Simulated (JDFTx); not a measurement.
# Mg2Ge (Fm-3m) in JDFTx: equation of state

Aim: energy against volume of Mg2Ge in PBEsol, for its equilibrium volume and stiffness.

Program: JDFTx 1.7.0 (patched build). These are calculated values, not measurements. Logs are shortened: lines on timing, memory, paths and dates and some standing lists are left out, and cuts for length are marked. The log counts tension as positive stress, the text compression.

**1. Starting point**

It takes space group Fm-3m (No. 225, cubic). The conventional cell has a = 6.378 Å, b = 6.378 Å, c = 6.378 Å, α = 90.00°, β = 90.00°, γ = 90.00°. Ge (site symmetry m-3m) has 8 Mg at 2.76 Å as nearest neighbours. Around Mg (site symmetry -43m) lie 4 Ge at 2.76 Å.

**2. Equation of state, PBEsol, 20.32 Å³/atom (volume scaled by 0.94)**

Contents of Mg2Ge.in:

```
lattice \
    0.0000000000     5.9033156310     5.9033156310 \
    5.9033156310     0.0000000000     5.9033156310 \
    5.9033156310     5.9033156310     0.0000000000
coords-type Lattice
ion Ge     0.0000000000     0.0000000000     0.0000000000 1
ion Mg     0.7500000000     0.7500000000     0.7500000000 1
ion Mg     0.2500000000     0.2500000000     0.2500000000 1

ion-species pseudo/Ge.upf
ion-species pseudo/Mg.upf
elec-cutoff 42 336
elec-ex-corr gga-PBEsol
kpoint-folding 7 7 7
elec-smearing Fermi 0.0018374661
elec-n-bands 24
electronic-SCF nIterations 100 energyDiffThreshold 1e-09
electronic-minimize nIterations 30 energyDiffThreshold 1e-7
forces-output-coords Cartesian

dump-name run.$VAR
dump End Ecomponents EigStats BandEigs Kpoints Forces Stress ElecDensity Dtot KEdensity
```

Potentials or basis: PseudoDojo-SR-PBEsol-0.4.1-standard with smoothed tails.

Run with:

```
$ jdftx -c 1 -i Mg2Ge.in -o Mg2Ge.out
```

Standard output:

```text
*************** JDFTx 1.7.0 (patched build) ***************

[... 9 lines left out ...]
---------- Initializing the Grid ----------
R =
[            0      5.90332      5.90332  ]
[      5.90332            0      5.90332  ]
[      5.90332      5.90332            0  ]
unit cell volume = 411.451
G =
[  -0.532174   0.532174   0.532174  ]
[   0.532174  -0.532174   0.532174  ]
[   0.532174   0.532174  -0.532174  ]
Minimum fftbox size, Smin = [  72  72  72  ]
Chosen fftbox size, S = [  72  72  72  ]

---------- Initializing tighter grid for wavefunction operations ----------
R =
[            0      5.90332      5.90332  ]
[      5.90332            0      5.90332  ]
[      5.90332      5.90332            0  ]
unit cell volume = 411.451
G =
[  -0.532174   0.532174   0.532174  ]
[   0.532174  -0.532174   0.532174  ]
[   0.532174   0.532174  -0.532174  ]
Minimum fftbox size, Smin = [  52  52  52  ]
Chosen fftbox size, S = [  54  54  54  ]

---------- Exchange Correlation functional ----------
Initalized PBEsol GGA exchange.
Initalized PBEsol GGA correlation.

---------- Setting up pseudopotentials ----------
Width of ionic core gaussian charges (only for fluid interactions / plotting) set to 0

Reading pseudopotential file 'pseudo/Ge.upf':
  'Ge' pseudopotential, 'PBESOL' functional
  Generated using ONCVPSP code by D. R. Hamann
  14 valence electrons, 3 orbitals, 6 projectors, 1001 radial grid points, with lMax = 2
    3D    l: 2   occupation: 10.0   eigenvalue: -1.077211
    4S    l: 0   occupation:  2.0   eigenvalue: -0.431575
    4P    l: 1   occupation:  2.0   eigenvalue: -0.143216
  Core radius for overlap checks: 1.83 bohrs.

Reading pseudopotential file 'pseudo/Mg.upf':
  'Mg' pseudopotential, 'PBESOL' functional
  Generated using ONCVPSP code by D. R. Hamann
  10 valence electrons, 3 orbitals, 4 projectors, 1001 radial grid points, with lMax = 1
    2S    l: 0   occupation:  2.0   eigenvalue: -2.925002
    2P    l: 1   occupation:  6.0   eigenvalue: -1.710720
    3S    l: 0   occupation:  2.0   eigenvalue: -0.171965
  Core radius for overlap checks: 1.50 bohrs.

Initialized 2 species with 3 total atoms.

Folded 1 k-points by 7x7x7 to 343 k-points.

---------- Setting up k-points, bands, fillings ----------
Reduced to 20 k-points under symmetry.
Computing the number of bands and number of electrons
Calculating initial fillings.
nElectrons:  34.000000   nBands: 24   nStates: 20

----- Setting up reduced wavefunction bases (one per k-point) -----
average nbasis = 5352.073 , ideal nbasis = 5349.164

---------- Setting up ewald sum ----------
Optimum gaussian width for ewald sums = 2.505983 bohr.
Real space sum over 1331 unit cells with max indices [  5  5  5  ]
Reciprocal space sum over 3375 terms with max indices [  7  7  7  ]

---------- Allocating electronic variables ----------
Initializing wave functions:  linear combination of atomic orbitals
Note: number of bands (24) exceeds available atomic orbitals (19)
Ge pseudo-atom occupations:   s ( 2 )  p ( 2 )  d ( 10 )
Mg pseudo-atom occupations:   s ( 2 2 )  p ( 6 )
	FillingsUpdate:  mu: +0.366127950  nElectrons: 34.000000
LCAOMinimize: Iter:   0  F: -198.4222617513696605  |grad|_K:  3.392e-03  alpha:  1.000e+00
	FillingsUpdate:  mu: +0.330840635  nElectrons: 34.000000
LCAOMinimize: Iter:   1  F: -198.4634574018575108  |grad|_K:  1.461e-04  alpha:  5.707e-01  linmin: -1.229e-01  cgtest:  7.907e-01
LCAOMinimize: Encountered beta<0, resetting CG.
[... 7 lines of inner loops ...]
	FillingsUpdate:  mu: +0.329815964  nElectrons: 34.000000
LCAOMinimize: Iter:   5  F: -198.4635297057033370  |grad|_K:  7.106e-09  alpha:  8.869e-01  linmin: -7.780e-02  cgtest:  8.213e-01
LCAOMinimize: Encountered beta<0, resetting CG.
LCAOMinimize: Converged (|Delta F|<1.000000e-06 for 2 iters).

-------- Electronic minimization -----------
Will mix electronic density at each iteration.
	FillingsUpdate:  mu: +0.329815964  nElectrons: 34.000000
	FillingsUpdate:  mu: +0.301226212  nElectrons: 34.000000
SCF: Cycle:  0   F: -198.561271067837794   dF: -9.774e-02   |Residual|: 1.045e-01   |deigs|: 9.281e-02
	FillingsUpdate:  mu: +0.291721698  nElectrons: 34.000000
SCF: Cycle:  1   F: -198.584161257743688   dF: -2.289e-02   |Residual|: 3.858e-02   |deigs|: 3.227e-02
	FillingsUpdate:  mu: +0.287886343  nElectrons: 34.000000
SCF: Cycle:  2   F: -198.587434285599016   dF: -3.273e-03   |Residual|: 1.001e-02   |deigs|: 1.725e-02
	FillingsUpdate:  mu: +0.288121947  nElectrons: 34.000000
SCF: Cycle:  3   F: -198.587444364572349   dF: -1.008e-05   |Residual|: 2.371e-03   |deigs|: 2.092e-03
	FillingsUpdate:  mu: +0.288046864  nElectrons: 34.000000
SCF: Cycle:  4   F: -198.587448058960405   dF: -3.694e-06   |Residual|: 1.517e-03   |deigs|: 5.621e-04
	FillingsUpdate:  mu: +0.288084200  nElectrons: 34.000000
SCF: Cycle:  5   F: -198.587448714550675   dF: -6.556e-07   |Residual|: 5.381e-04   |deigs|: 3.816e-04
	FillingsUpdate:  mu: +0.288089331  nElectrons: 34.000000
SCF: Cycle:  6   F: -198.587448801748991   dF: -8.720e-08   |Residual|: 3.300e-04   |deigs|: 7.702e-05
	FillingsUpdate:  mu: +0.288097915  nElectrons: 34.000000
SCF: Cycle:  7   F: -198.587448828597161   dF: -2.685e-08   |Residual|: 5.965e-05   |deigs|: 7.329e-05
	FillingsUpdate:  mu: +0.288099218  nElectrons: 34.000000
SCF: Cycle:  8   F: -198.587448831119360   dF: -2.522e-09   |Residual|: 6.958e-05   |deigs|: 2.005e-05
	FillingsUpdate:  mu: +0.288099113  nElectrons: 34.000000
SCF: Cycle:  9   F: -198.587448831885013   dF: -7.657e-10   |Residual|: 2.476e-05   |deigs|: 1.619e-05
	FillingsUpdate:  mu: +0.288099214  nElectrons: 34.000000
SCF: Cycle: 10   F: -198.587448832128189   dF: -2.432e-10   |Residual|: 1.621e-05   |deigs|: 1.144e-05
SCF: Converged (|Delta E|<1.000000e-09 for 2 iters).

Setting wave functions to eigenvectors of Hamiltonian

# Stress tensor in Cartesian coordinates [Eh/a0^3]:
[  -0.00011146            0            0  ]
[            0  -0.00011146            0  ]
[            0            0  -0.00011146  ]

# Ionic positions in lattice coordinates:
ion Ge   0.000000000000000   0.000000000000000   0.000000000000000 1
ion Mg   0.750000000000000   0.750000000000000   0.750000000000000 1
ion Mg   0.250000000000000   0.250000000000000   0.250000000000000 1

# Forces in Cartesian coordinates:
force Ge   0.000000000000000   0.000000000000000  -0.000000000000000 1
force Mg  -0.000000000000000  -0.000000000000000   0.000000000000000 1
force Mg   0.000000000000000  -0.000000000000000   0.000000000000000 1

# Energy components:
   Eewald =     -105.1373607950592799
       EH =       70.2727885320784651
     Eloc =     -187.2064548435633071
      Enl =      -83.2892483467747979
      Exc =      -37.2397201218137610
 Exc_core =        9.2549487791612073
       KE =      134.7576499995869597
-------------------------------------
     Etot =     -198.5873967963845246
       TS =        0.0000520357436761
-------------------------------------
        F =     -198.5874488321281888

IonicMinimize: Iter:   0  F: -198.587448832128189  |grad|_K:        nan
IonicMinimize: None of the convergence criteria satisfied after 0 iterations.

#--- Lowdin population analysis ---
# oxidation-state Ge -2.328
# oxidation-state Mg +1.330 +1.330

Dumping 'run.eigStats' ...
	eMin: -2.495096 at state 0 ( [ +0.000000 +0.000000 +0.000000 ] spin 0 )
	HOMO: +0.285593 at state 0 ( [ +0.000000 +0.000000 +0.000000 ] spin 0 )
	mu  : +0.288099
	LUMO: +0.291700 at state 14 ( [ +0.000000 +0.428571 +0.428571 ] spin 0 )
	eMax: +0.694714 at state 15 ( [ +0.000000 +0.428571 -0.428571 ] spin 0 )
	HOMO-LUMO gap: +0.006107
	Optical gap  : +0.048911 at state 0 ( [ +0.000000 +0.000000 +0.000000 ] spin 0 )
Done!
[note: the Lowdin charges miss the electrons that lie outside the files' atomic orbitals]
```

Run time: 2.7 min. Hardware: 1 thread of Arm Neoverse V1, shared host; peak memory 0.19 GiB.

Results:

- Free energy: -5403.8398 eV
- Pressure: 3.3 GPa
- Band gap on the k mesh: 0.17 eV, indirect (least direct gap 1.33 eV)

Caveat: an odd mesh through Γ misses points on the zone boundary, where band edges often lie.

**3. Equation of state, PBEsol, 20.76 Å³/atom (volume scaled by 0.96)**

Mg2Ge.in, as its differences from that of step 2:

```diff
@@ -1,5 +1,5 @@
 lattice \
-    0.0000000000     5.9033156310     5.9033156310 \
-    5.9033156310     0.0000000000     5.9033156310 \
-    5.9033156310     5.9033156310     0.0000000000
+    0.0000000000     5.9448896460     5.9448896460 \
+    5.9448896460     0.0000000000     5.9448896460 \
+    5.9448896460     5.9448896460     0.0000000000
 coords-type Lattice
@@ -21,2 +21,2 @@
 dump-name run.$VAR
-dump End Ecomponents EigStats BandEigs Kpoints Forces Stress ElecDensity Dtot KEdensity
+dump End Ecomponents EigStats BandEigs Kpoints Forces Stress
```

Potentials or basis: PseudoDojo-SR-PBEsol-0.4.1-standard with smoothed tails.

Run with:

```
$ jdftx -c 1 -i Mg2Ge.in -o Mg2Ge.out
```

Run time: 3.3 min. Hardware: 1 thread of Arm Neoverse V1, shared host; peak memory 0.2 GiB.

The run converged. Its results:

```
Free energy            : -5403.8611 eV
Pressure               : 2.0 GPa
Band gap on the k mesh : 0.18 eV, indirect (least direct gap 1.21 eV)
```

Caveat: an odd mesh through Γ misses points on the zone boundary, where band edges often lie.

**4. Equation of state, PBEsol, 21.19 Å³/atom (volume scaled by 0.98)**

Mg2Ge.in, as its differences from that of step 3:

```diff
@@ -1,5 +1,5 @@
 lattice \
-    0.0000000000     5.9448896460     5.9448896460 \
-    5.9448896460     0.0000000000     5.9448896460 \
-    5.9448896460     5.9448896460     0.0000000000
+    0.0000000000     5.9858901805     5.9858901805 \
+    5.9858901805     0.0000000000     5.9858901805 \
+    5.9858901805     5.9858901805     0.0000000000
 coords-type Lattice
```

Run with:

```
$ jdftx -c 1 -i Mg2Ge.in -o Mg2Ge.out
```

Wall time 3.3 min (1 thread of Arm Neoverse V1, shared host); peak memory 0.2 GiB.

It converged, with:

```
Free energy            : -5403.8721 eV
Pressure               : 0.7 GPa
Band gap on the k mesh : 0.20 eV, indirect (least direct gap 1.09 eV)
```

Caveat: an odd mesh through Γ misses points on the zone boundary, where band edges often lie.

**5. Equation of state, PBEsol, 21.62 Å³/atom**

Mg2Ge.in, as its differences from that of step 4:

```diff
@@ -1,5 +1,5 @@
 lattice \
-    0.0000000000     5.9858901805     5.9858901805 \
-    5.9858901805     0.0000000000     5.9858901805 \
-    5.9858901805     5.9858901805     0.0000000000
+    0.0000000000     6.0263366114     6.0263366114 \
+    6.0263366114     0.0000000000     6.0263366114 \
+    6.0263366114     6.0263366114     0.0000000000
 coords-type Lattice
```

Run with:

```
$ jdftx -c 1 -i Mg2Ge.in -o Mg2Ge.out
```

Run time: 2.5 min. Hardware: 1 thread of Arm Neoverse V1, shared host; peak memory 0.2 GiB.

Results (log left out):

| Quantity | Value |
| --- | --- |
| Free energy | -5403.8739 eV |
| Pressure | -0.3 GPa |
| Band gap on the k mesh | 0.22 eV, indirect (least direct gap 0.98 eV) |

Caveat: an odd mesh through Γ misses points on the zone boundary, where band edges often lie.

**6. Equation of state, PBEsol, 22.05 Å³/atom (volume scaled by 1.02)**

Mg2Ge.in, as its differences from that of step 5:

```diff
@@ -1,5 +1,5 @@
 lattice \
-    0.0000000000     6.0263366114     6.0263366114 \
-    6.0263366114     0.0000000000     6.0263366114 \
-    6.0263366114     6.0263366114     0.0000000000
+    0.0000000000     6.0662472885     6.0662472885 \
+    6.0662472885     0.0000000000     6.0662472885 \
+    6.0662472885     6.0662472885     0.0000000000
 coords-type Lattice
```

Potentials or basis: PseudoDojo-SR-PBEsol-0.4.1-standard with smoothed tails.

Run with:

```
$ jdftx -c 1 -i Mg2Ge.in -o Mg2Ge.out
```

It took 2.4 min on 1 thread of Arm Neoverse V1, shared host; peak memory 0.21 GiB.

It converged, with:

```
Free energy            : -5403.8674 eV
Pressure               : -1.3 GPa
Band gap on the k mesh : 0.23 eV, indirect (least direct gap 0.87 eV)
```

Caveat: an odd mesh through Γ misses points on the zone boundary, where band edges often lie.

**7. Equation of state, PBEsol, 22.49 Å³/atom (volume scaled by 1.04)**

Mg2Ge.in, as its differences from that of step 6:

```diff
@@ -1,5 +1,5 @@
 lattice \
-    0.0000000000     6.0662472885     6.0662472885 \
-    6.0662472885     0.0000000000     6.0662472885 \
-    6.0662472885     6.0662472885     0.0000000000
+    0.0000000000     6.1056396085     6.1056396085 \
+    6.1056396085     0.0000000000     6.1056396085 \
+    6.1056396085     6.1056396085     0.0000000000
 coords-type Lattice
```

Run with:

```
$ jdftx -c 1 -i Mg2Ge.in -o Mg2Ge.out
```

Run time: 2.4 min. Hardware: 1 thread of Arm Neoverse V1, shared host; peak memory 0.2 GiB.

The run converged. Its results:

```
Free energy            : -5403.8533 eV
Pressure               : -2.2 GPa
Band gap on the k mesh : 0.25 eV, indirect (least direct gap 0.77 eV)
```

Caveat: an odd mesh through Γ misses points on the zone boundary, where band edges often lie.

**8. Equation of state, PBEsol, 22.92 Å³/atom (volume scaled by 1.06)**

Mg2Ge.in, as its differences from that of step 7:

```diff
@@ -1,5 +1,5 @@
 lattice \
-    0.0000000000     6.1056396085     6.1056396085 \
-    6.1056396085     0.0000000000     6.1056396085 \
-    6.1056396085     6.1056396085     0.0000000000
+    0.0000000000     6.1445300812     6.1445300812 \
+    6.1445300812     0.0000000000     6.1445300812 \
+    6.1445300812     6.1445300812     0.0000000000
 coords-type Lattice
```

Run with:

```
$ jdftx -c 1 -i Mg2Ge.in -o Mg2Ge.out
```

Wall time 2.4 min (1 thread of Arm Neoverse V1, shared host); peak memory 0.21 GiB.

It converged, with:

| Quantity | Value |
| --- | --- |
| Free energy | -5403.8325 eV |
| Pressure | -3.0 GPa |
| Band gap on the k mesh | 0.26 eV, indirect (least direct gap 0.67 eV) |

Caveat: an odd mesh through Γ misses points on the zone boundary, where band edges often lie.

**9. Equation of state, PBEsol**

Potentials or basis: PseudoDojo-SR-PBEsol-0.4.1-standard with smoothed tails.

This step only gathers the single runs of the series.

What came out:

```yaml
Equilibrium_volume: 21.49 Å³/atom
Bulk_modulus: 53 GPa
Pressure_derivative_of_the_bulk_modulus: 4.1
```

Energy against volume, from the lowest point:
```tsv
volume (Å³/atom)	energy (meV/atom)
20.324	11.38
20.756	4.28
21.188	0.60
21.621	0.00
22.053	2.17
22.486	6.85
22.918	13.80
```
